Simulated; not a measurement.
**Li3Hg: a short molecular-dynamics run**

Aim: set Li3Hg (a database structure, 4 atoms, not relaxed) in motion for 60 steps of 2 fs under a Langevin thermostat at 300 K, and see how temperature, energy and positions respond.

Program: an electronic-structure code. Level of theory: DFT PBE, plane waves, PAW, scalar-relativistic, no spin polarisation. These are calculated values, not measurements.

**1. The starting structure**

The cell holds 4 atoms (HgLi3): a = 4.609 Å, b = 4.609 Å, c = 4.609 Å, α = 60.00°, β = 60.00°, γ = 60.00°.

Coordinates:

```xyz
4
Lattice="0.0000 3.2588 3.2588 3.2588 0.0000 3.2588 3.2588 3.2588 0.0000" Properties=species:S:1:pos:R:3 pbc="T T T"
Li    1.6294    1.6294    1.6294
Li    4.8882    4.8882    4.8882
Hg    0.0000    0.0000    0.0000
Li    3.2588    3.2588    3.2588
```

**2. Dynamics**

input.yaml reads:

```yaml
crystal:
  lattice:
    - [0.0, 3.258808, 3.258808]
    - [3.258808, 0.0, 3.258808]
    - [3.258808, 3.258808, 0.0]
  atoms:
    - { symbol: Li, position: [0.25, 0.25, 0.25] }
    - { symbol: Li, position: [0.75, 0.75, 0.75] }
    - { symbol: Hg, position: [0.0, 0.0, 0.0] }
    - { symbol: Li, position: [0.5, 0.5, 0.5] }
kpoints:
  mp_grid: { grid: [4, 4, 4] }
magnetization:
  spin_polarized: false
scf:
  occupations: { method: gaussian, width: 0.1 }
hamiltonian:
  pseudopotentials: { kind: paw }
  xc: pbe
basis:
  ecutwfc: 420
md:
  timestep: 2.0
  n_steps: 60
  ensemble: nvt_langevin
  temperature: 300.0
  initial_velocities: maxwell_boltzmann
  seed: 161015
```

Launch:

```
$ dft run input.yaml --threads 2 --pin off --max-ram 2560MiB --backend cpu --events-out ev --progress --plain --runs-dir out
```

Log:

```text
Warning: md: disabling space-group detection — thermal motion breaks the input geometry's symmetry, so no spatial operation reduces the k-mesh or symmetrises the density; time reversal is kept, so that k and −k are solved as one point where they differ and the mesh holds both, and exact exchange and, on two spinor components, a DFT+U term hold to it where the run has them: on two components no moment then forms, and a state that bears one, which a typed moment (crystal.atoms[].spin; refused beside efield: under a hybrid functional) reaches, can lie lower, under hf by electronvolts; crystal.symmetry.detect: false (a key that needs symmetry detection or time reversal refuses this as the deck is read) with time_reversal: false beside it drops time reversal too
Warning: RAYON_NUM_THREADS=2 ignored (pool sized by the plan → 2); use --threads N
Engine: dft, aarch64-unknown-linux-gnu
Pseudopotentials: kind: paw
Pseudopotential: Li, paw, valence charge 3, recommended cutoff 420 eV (normal), Li.paw
Pseudopotential: Hg, paw, valence charge 20, recommended cutoff 420 eV (normal), Hg.paw
Functional definition: PBE
  parameter kappa = 0.804
  parameter beta = 0.06672455060314922
  exchange = pbe_x(kappa = kappa, mu = beta*pi^2/3)
  correlation = pbe_c(beta = beta)
Crystal: 4 atoms, lattice volume = 69.216 Å³
Basis set: ecut = 420 eV, 1363 PW (Γ), exchange–correlation on 64×64×64 points (8 copies of the dense FFT grid, shifted against one another)
Bands: 19, of which v1, the nominal top of the filled ones, is band 15 counted from 1 (14 counted from 0)
Symmetry: 1 space group operations
k-points: 36 of 64 (time reversal used)
Non-local potential: Li, projectors of the file, l = 0: 3, l = 1: 2, l = 2: 1
Non-local potential: Hg, projectors of the file, l = 0: 3, l = 1: 2, l = 2: 2, l = 3: 1
PAW form: soft (Blöchl's): semilocal exchange-correlation on the pseudo side does not see the compensation charge
PAW one-centre angular grid: Li, 110 points (default); XC on 64 Gauss nodes
PAW one-centre angular grid: Hg, 590 points (default); XC on 64 Gauss nodes
Initial density: superposition of atomic densities (neutral atoms: chi_scale 0, normalization atom), corrected by the library's trained network
Initial wavefunctions: pseudopotential atomic-orbital guess
Functional: x = pbe(κ = 0.804, μ = 0.2195149727645171), c = pbe(β = 0.06672455060314922)
SCF iter   1: F=—  HF=-14428.591823 eV  |F-HF|=—  |Δ(HF+E_count)|=         —  Δρ=1.30e-3  dr2=2.28e-3  ethr=1.77e-3  ⟨swp⟩=4.2  Hψ=2763  notcnv=0
preconditioner: auto → none  [insulator: Δε(μ)=0.230 eV  Ē_g=9.358 eV  σ=0.100 eV  W_gap=0.62  n_scr=14 (ndim 8)  ℏωp=17.3 eV  f_vac=0.000  D(μ)=4.04/eV (n_scr^D=50)  ε∞_Penn≈4.4]
SCF iter   2: F=—  HF=-14428.591579 eV  |F-HF|=—  |Δ(HF+E_count)|=   2.44e-4  Δρ=7.68e-4  dr2=3.19e-4  ethr=7.88e-6  ⟨swp⟩=2.0  Hψ=1222  notcnv=0
SCF iter   3: F=—  HF=-14428.591507 eV  |F-HF|=—  |Δ(HF+E_count)|=   7.17e-5  Δρ=2.75e-4  dr2=5.66e-5  ethr=1.10e-6  ⟨swp⟩=2.0  Hψ=1106  notcnv=0
SCF iter   4: F=—  HF=-14428.591488 eV  |F-HF|=—  |Δ(HF+E_count)|=   1.95e-5  Δρ=6.88e-5  dr2=1.11e-6  ethr=1.95e-7  ⟨swp⟩=2.0  Hψ=862  notcnv=0
SCF iter   5: F=—  HF=-14428.591495 eV  |F-HF|=—  |Δ(HF+E_count)|=   7.20e-6  Δρ=8.32e-6  dr2=7.16e-8  ethr=3.84e-9  ⟨swp⟩=2.0  Hψ=1166  notcnv=0
SCF iter   6: F=-14428.591495 eV  HF=-14428.591495 eV  |F-HF|=1.78e-10  |Δ(HF+E_count)|=   2.06e-8  Δρ=7.42e-7  dr2=4.11e-10  ethr=1.38e-11  ⟨swp⟩=3.0  Hψ=2480  notcnv=0
SCF 1 converged in 6 iterations: F = -14428.591495 eV  dr2 = 4.11e-10
md step     0: t =     0.00 fs  T =   225.0 K  F+E_penalty+E_count = -14428.59149516 eV  E_kin = 0.116334 eV  (6 SCF iters)
[... 11 lines left out ...]
md step     1: t =     2.00 fs  T =   204.9 K  F+E_penalty+E_count = -14428.59017529 eV  E_kin = 0.105931 eV  (6 SCF iters)
[... 9 lines left out ...]
md step     2: t =     4.00 fs  T =   153.3 K  F+E_penalty+E_count = -14428.58697980 eV  E_kin = 0.079281 eV  (6 SCF iters)
[... 1 line left out ...]
md step     3: t =     6.00 fs  T =   139.7 K  F+E_penalty+E_count = -14428.58281082 eV  E_kin = 0.072225 eV  (6 SCF iters)
md step     4: t =     8.00 fs  T =   138.5 K  F+E_penalty+E_count = -14428.57735191 eV  E_kin = 0.071621 eV  (6 SCF iters)
md step     5: t =    10.00 fs  T =   141.7 K  F+E_penalty+E_count = -14428.56987117 eV  E_kin = 0.073254 eV  (5 SCF iters)
md step     6: t =    12.00 fs  T =   204.6 K  F+E_penalty+E_count = -14428.55914361 eV  E_kin = 0.105788 eV  (5 SCF iters)
md step     7: t =    14.00 fs  T =   160.4 K  F+E_penalty+E_count = -14428.54591760 eV  E_kin = 0.082936 eV  (5 SCF iters)
md step     8: t =    16.00 fs  T =   118.5 K  F+E_penalty+E_count = -14428.53344041 eV  E_kin = 0.061265 eV  (4 SCF iters)
md step     9: t =    18.00 fs  T =   128.0 K  F+E_penalty+E_count = -14428.52167077 eV  E_kin = 0.066169 eV  (5 SCF iters)
md step    10: t =    20.00 fs  T =    93.2 K  F+E_penalty+E_count = -14428.51147398 eV  E_kin = 0.048198 eV  (6 SCF iters)
md step    11: t =    22.00 fs  T =    67.5 K  F+E_penalty+E_count = -14428.50404968 eV  E_kin = 0.034921 eV  (5 SCF iters)
md step    12: t =    24.00 fs  T =    70.5 K  F+E_penalty+E_count = -14428.49776352 eV  E_kin = 0.036427 eV  (5 SCF iters)
md step    13: t =    26.00 fs  T =    69.2 K  F+E_penalty+E_count = -14428.49291498 eV  E_kin = 0.035756 eV  (5 SCF iters)
md step    14: t =    28.00 fs  T =    67.6 K  F+E_penalty+E_count = -14428.49189690 eV  E_kin = 0.034968 eV  (5 SCF iters)
md step    15: t =    30.00 fs  T =   104.7 K  F+E_penalty+E_count = -14428.49580786 eV  E_kin = 0.054134 eV  (5 SCF iters)
md step    16: t =    32.00 fs  T =   118.0 K  F+E_penalty+E_count = -14428.50265927 eV  E_kin = 0.061034 eV  (4 SCF iters)
md step    17: t =    34.00 fs  T =   114.6 K  F+E_penalty+E_count = -14428.51026443 eV  E_kin = 0.059240 eV  (4 SCF iters)
md step    18: t =    36.00 fs  T =   132.5 K  F+E_penalty+E_count = -14428.51674067 eV  E_kin = 0.068505 eV  (5 SCF iters)
md step    19: t =    38.00 fs  T =   151.7 K  F+E_penalty+E_count = -14428.52159755 eV  E_kin = 0.078436 eV  (5 SCF iters)
md step    20: t =    40.00 fs  T =   169.8 K  F+E_penalty+E_count = -14428.52645132 eV  E_kin = 0.087818 eV  (6 SCF iters)
md step    21: t =    42.00 fs  T =   179.1 K  F+E_penalty+E_count = -14428.53150783 eV  E_kin = 0.092611 eV  (5 SCF iters)
md step    22: t =    44.00 fs  T =   205.2 K  F+E_penalty+E_count = -14428.53535544 eV  E_kin = 0.106079 eV  (5 SCF iters)
md step    23: t =    46.00 fs  T =   252.6 K  F+E_penalty+E_count = -14428.53752067 eV  E_kin = 0.130620 eV  (5 SCF iters)
md step    24: t =    48.00 fs  T =   269.6 K  F+E_penalty+E_count = -14428.53775344 eV  E_kin = 0.139390 eV  (5 SCF iters)
md step    25: t =    50.00 fs  T =   233.6 K  F+E_penalty+E_count = -14428.53621087 eV  E_kin = 0.120787 eV  (5 SCF iters)
md step    26: t =    52.00 fs  T =   237.2 K  F+E_penalty+E_count = -14428.53357816 eV  E_kin = 0.122650 eV  (5 SCF iters)
md step    27: t =    54.00 fs  T =   216.6 K  F+E_penalty+E_count = -14428.52912777 eV  E_kin = 0.112009 eV  (5 SCF iters)
md step    28: t =    56.00 fs  T =   195.7 K  F+E_penalty+E_count = -14428.52185425 eV  E_kin = 0.101164 eV  (5 SCF iters)
md step    29: t =    58.00 fs  T =   214.3 K  F+E_penalty+E_count = -14428.51123031 eV  E_kin = 0.110824 eV  (5 SCF iters)
md step    30: t =    60.00 fs  T =   245.8 K  F+E_penalty+E_count = -14428.49738890 eV  E_kin = 0.127069 eV  (6 SCF iters)
md step    31: t =    62.00 fs  T =   199.7 K  F+E_penalty+E_count = -14428.48202507 eV  E_kin = 0.103236 eV  (5 SCF iters)
md step    32: t =    64.00 fs  T =   183.1 K  F+E_penalty+E_count = -14428.46611362 eV  E_kin = 0.094658 eV  (5 SCF iters)
md step    33: t =    66.00 fs  T =   181.6 K  F+E_penalty+E_count = -14428.44956202 eV  E_kin = 0.093893 eV  (5 SCF iters)
md step    34: t =    68.00 fs  T =   188.5 K  F+E_penalty+E_count = -14428.43314640 eV  E_kin = 0.097483 eV  (5 SCF iters)
md step    35: t =    70.00 fs  T =   141.2 K  F+E_penalty+E_count = -14428.41850020 eV  E_kin = 0.073021 eV  (5 SCF iters)
md step    36: t =    72.00 fs  T =   151.5 K  F+E_penalty+E_count = -14428.40602898 eV  E_kin = 0.078314 eV  (4 SCF iters)
md step    37: t =    74.00 fs  T =   169.5 K  F+E_penalty+E_count = -14428.39387972 eV  E_kin = 0.087637 eV  (5 SCF iters)
md step    38: t =    76.00 fs  T =   122.8 K  F+E_penalty+E_count = -14428.38335274 eV  E_kin = 0.063494 eV  (4 SCF iters)
md step    39: t =    78.00 fs  T =   104.2 K  F+E_penalty+E_count = -14428.37680026 eV  E_kin = 0.053872 eV  (5 SCF iters)
md step    40: t =    80.00 fs  T =    75.6 K  F+E_penalty+E_count = -14428.37256660 eV  E_kin = 0.039087 eV  (5 SCF iters)
md step    41: t =    82.00 fs  T =    96.7 K  F+E_penalty+E_count = -14428.37205408 eV  E_kin = 0.050014 eV  (5 SCF iters)
md step    42: t =    84.00 fs  T =   102.6 K  F+E_penalty+E_count = -14428.37582049 eV  E_kin = 0.053053 eV  (5 SCF iters)
md step    43: t =    86.00 fs  T =   154.3 K  F+E_penalty+E_count = -14428.38429186 eV  E_kin = 0.079788 eV  (5 SCF iters)
md step    44: t =    88.00 fs  T =   173.6 K  F+E_penalty+E_count = -14428.39827508 eV  E_kin = 0.089740 eV  (5 SCF iters)
md step    45: t =    90.00 fs  T =   186.8 K  F+E_penalty+E_count = -14428.41600222 eV  E_kin = 0.096561 eV  (5 SCF iters)
md step    46: t =    92.00 fs  T =   246.4 K  F+E_penalty+E_count = -14428.43752115 eV  E_kin = 0.127388 eV  (5 SCF iters)
md step    47: t =    94.00 fs  T =   270.3 K  F+E_penalty+E_count = -14428.46150180 eV  E_kin = 0.139756 eV  (5 SCF iters)
md step    48: t =    96.00 fs  T =   328.4 K  F+E_penalty+E_count = -14428.48633955 eV  E_kin = 0.169815 eV  (5 SCF iters)
md step    49: t =    98.00 fs  T =   347.8 K  F+E_penalty+E_count = -14428.50964169 eV  E_kin = 0.179816 eV  (5 SCF iters)
md step    50: t =   100.00 fs  T =   395.0 K  F+E_penalty+E_count = -14428.53047674 eV  E_kin = 0.204212 eV  (7 SCF iters)
md step    51: t =   102.00 fs  T =   378.9 K  F+E_penalty+E_count = -14428.54804212 eV  E_kin = 0.195929 eV  (5 SCF iters)
md step    52: t =   104.00 fs  T =   435.7 K  F+E_penalty+E_count = -14428.56165314 eV  E_kin = 0.225282 eV  (5 SCF iters)
md step    53: t =   106.00 fs  T =   418.8 K  F+E_penalty+E_count = -14428.57050015 eV  E_kin = 0.216557 eV  (5 SCF iters)
md step    54: t =   108.00 fs  T =   490.4 K  F+E_penalty+E_count = -14428.57350002 eV  E_kin = 0.253557 eV  (5 SCF iters)
md step    55: t =   110.00 fs  T =   489.0 K  F+E_penalty+E_count = -14428.56944323 eV  E_kin = 0.252833 eV  (4 SCF iters)
md step    56: t =   112.00 fs  T =   471.2 K  F+E_penalty+E_count = -14428.55866723 eV  E_kin = 0.243605 eV  (5 SCF iters)
md step    57: t =   114.00 fs  T =   455.5 K  F+E_penalty+E_count = -14428.54153500 eV  E_kin = 0.235508 eV  (5 SCF iters)
md step    58: t =   116.00 fs  T =   455.3 K  F+E_penalty+E_count = -14428.51836815 eV  E_kin = 0.235384 eV  (5 SCF iters)
md step    59: t =   118.00 fs  T =   363.9 K  F+E_penalty+E_count = -14428.49142264 eV  E_kin = 0.188133 eV  (5 SCF iters)
[... 10 lines left out ...]
md step    60: t =   120.00 fs  T =   323.2 K  F+E_penalty+E_count = -14428.46185692 eV  E_kin = 0.167097 eV  (7 SCF iters)
SCF converged after 7 iterations
Free energy (F): -14428.461857 eV
Harris-Foulkes:  -14428.461857 eV  (|F-HF|=3.82e-10)
Internal energy: -14428.443882 eV  (E = F + TS)
E sigma→0 (E₀):  -14428.452870 eV
Entropy (-TS):   -0.017975 eV (-4.494 meV/atom)
Fermi energy:    6.418520 eV
--- Per-component energies (eV) ---
  E_band       = -786.929045
  E_kinetic    = 669.858240
  E_local      = -3835.626377  (includes V_loc(G=0)·N_el)
  E_nonlocal   = -29.663123
  E_hartree    = 1595.477155
  E_xc         = -253.228833
  E_vxc        = -304.634646  (∫ρ·V_xc dr)
  E_paw        = -10006.223202  (= ΣΔE_a)
  E_vpaw       = -477.819567  (= ΣTr[D̂ρ^β])
  E_aug_tail   = 0.000970  (compensation charges beyond the density's cutoff)
  E_ewald      = -2569.038713
  E_smearing   = -0.017975  (= −TS)
  E_closure    = 0.000000  (closes the sum)
  Σ components = -14428.461857   (vs F -14428.461857, Δ=0.00e0)
--- Forces (eV/Å), atoms counted from 1 ---
  atom   1  Li     0.00053012    -0.27480367    -0.31042925
  atom   2  Li    -0.46546989     0.14649501    -0.10050016
  atom   3  Hg    -0.03390831     0.01655146     0.08735975
  atom   4  Li     0.49883827     0.11175019     0.32356533
  max |Σ_I F_I| component: 9.81e-6 eV/Å
--- MD trajectory: 60 steps, t = 0.0 → 120.0 fs ---
  final state: T = 323.2 K   F+E_penalty+E_count = -14428.46185692 eV   E_kin = 0.167097 eV
```

Wall time 2.5 min (2 threads of Arm Neoverse N1, shared host); peak memory 0.39 GiB.

**3. Frames and traces**

One step in 4; energies are changes from step 0; msd is the mean square displacement from the start, the centre of mass held:

```tsv
time (fs)	T (K)	potential energy change (meV/atom)	msd Li (Å²)	msd Hg (Å²)
0.0	225	0.0	0.000	0.000
8.0	139	3.5	0.005	0.000
16.0	118	14.5	0.017	0.000
24.0	70	23.4	0.029	0.000
32.0	118	22.2	0.032	0.000
40.0	170	16.3	0.030	0.000
48.0	270	13.4	0.032	0.000
56.0	196	17.4	0.039	0.000
64.0	183	31.3	0.053	0.000
72.0	151	46.4	0.064	0.000
80.0	76	54.7	0.067	0.000
88.0	174	48.3	0.054	0.000
96.0	328	26.3	0.029	0.000
104.0	436	7.5	0.010	0.000
112.0	471	8.2	0.013	0.000
120.0	323	32.4	0.038	0.000
```

time (fs), T (K) and a bar:
```
      0.0        225 ###########
      6.0        140 #####
     10.0        142 #####
     16.0        118 ####
     20.0         93 ##
     26.0         69 
     32.0        118 ###
     36.0        132 #####
     42.0        179 ########
     46.0        253 #############
     52.0        237 ############
     58.0        214 ##########
     62.0        200 #########
     68.0        189 #########
     74.0        169 #######
     78.0        104 ###
     84.0        103 ##
     88.0        174 #######
     94.0        270 ##############
    100.0        395 #######################
    104.0        436 ##########################
    110.0        489 ##############################
    114.0        455 ############################
    120.0        323 ##################
```

**4. Snapshots as a file**

Positions (Å) and forces (eV/Å):

```xyz
4
Lattice="0.000 3.259 3.259 3.259 0.000 3.259 3.259 3.259 0.000" Properties=species:S:1:pos:R:3:forces:R:3 pbc="T T T" time_fs=16.0 T=118 dE=0.0581
Li    1.752    1.714    1.656   -0.252   -0.246   -0.103
Li    5.033    4.860    4.903   -0.282    0.064   -0.070
Hg   -0.006   -0.005    0.008    0.284    0.063   -0.023
Li    3.262    3.221    3.185    0.250    0.119    0.197
4
Lattice="0.000 3.259 3.259 3.259 0.000 3.259 3.259 3.259 0.000" Properties=species:S:1:pos:R:3:forces:R:3 pbc="T T T" time_fs=30.0 T=105 dE=0.0957
Li    1.803    1.711    1.639   -0.299   -0.250   -0.042
Li    5.135    4.871    4.922   -0.444    0.045   -0.112
Hg   -0.002   -0.009    0.015    0.439    0.105   -0.043
Li    3.302    3.226    3.185    0.305    0.101    0.198
4
Lattice="0.000 3.259 3.259 3.259 0.000 3.259 3.259 3.259 0.000" Properties=species:S:1:pos:R:3:forces:R:3 pbc="T T T" time_fs=44.0 T=205 dE=0.0561
Li    1.809    1.649    1.580   -0.203   -0.054    0.147
Li    5.103    4.927    4.964   -0.287   -0.085   -0.221
Hg    0.009   -0.013    0.026    0.412    0.168   -0.008
Li    3.407    3.295    3.225    0.078   -0.029    0.082
4
Lattice="0.000 3.259 3.259 3.259 0.000 3.259 3.259 3.259 0.000" Properties=species:S:1:pos:R:3:forces:R:3 pbc="T T T" time_fs=60.0 T=246 dE=0.0941
Li    1.807    1.588    1.465   -0.120    0.018    0.429
Li    4.962    4.973    4.936    0.149   -0.150   -0.096
Hg    0.022   -0.011    0.046    0.242    0.171   -0.189
Li    3.541    3.318    3.294   -0.271   -0.039   -0.144
4
Lattice="0.000 3.259 3.259 3.259 0.000 3.259 3.259 3.259 0.000" Properties=species:S:1:pos:R:3:forces:R:3 pbc="T T T" time_fs=76.0 T=123 dE=0.2081
Li    1.741    1.504    1.374    0.069    0.204    0.623
Li    4.820    4.994    4.944    0.452   -0.210   -0.069
Hg    0.042   -0.006    0.055   -0.108    0.040   -0.332
Li    3.557    3.309    3.332   -0.413   -0.034   -0.222
4
Lattice="0.000 3.259 3.259 3.259 0.000 3.259 3.259 3.259 0.000" Properties=species:S:1:pos:R:3:forces:R:3 pbc="T T T" time_fs=90.0 T=187 dE=0.1755
Li    1.668    1.506    1.421    0.157    0.300    0.565
Li    4.782    5.012    4.931    0.447   -0.269    0.011
Hg    0.053   -0.004    0.060   -0.284   -0.005   -0.366
Li    3.449    3.299    3.340   -0.321   -0.026   -0.210
4
Lattice="0.000 3.259 3.259 3.259 0.000 3.259 3.259 3.259 0.000" Properties=species:S:1:pos:R:3:forces:R:3 pbc="T T T" time_fs=104.0 T=436 dE=0.0298
Li    1.630    1.570    1.552    0.072    0.118    0.283
Li    4.883    4.937    4.946    0.058   -0.163   -0.041
Hg    0.051   -0.007    0.056   -0.135   -0.023   -0.153
Li    3.256    3.216    3.301    0.006    0.068   -0.089
4
Lattice="0.000 3.259 3.259 3.259 0.000 3.259 3.259 3.259 0.000" Properties=species:S:1:pos:R:3:forces:R:3 pbc="T T T" time_fs=120.0 T=323 dE=0.1296
Li    1.570    1.661    1.748    0.001   -0.275   -0.310
Li    5.037    4.808    4.953   -0.465    0.146   -0.101
Hg    0.043   -0.020    0.049   -0.034    0.017    0.087
Li    3.052    3.157    3.187    0.499    0.112    0.324
```

**5. Outcome**

| quantity | value |
| --- | --- |
| length | 60 steps of 2 fs |
| temperature, first and last step | 225 and 323 K |
| temperature, second half | mean 269 K, from 76 to 490 K |
| potential energy, second half | +31 meV/atom from the start |
| mean square displacement, second half | Li 0.041, Hg 0.000 Å² |

In words: Against a set 300 K the second half averages 269 K, going from 246 to 323 K over that half. No atom gets farther than 0.33 Å from its start, with the drift of the whole removed, against a typical distance of 2.8 Å between sites at the start. 120 fs on 4 atoms is far too short and small for converged averages.
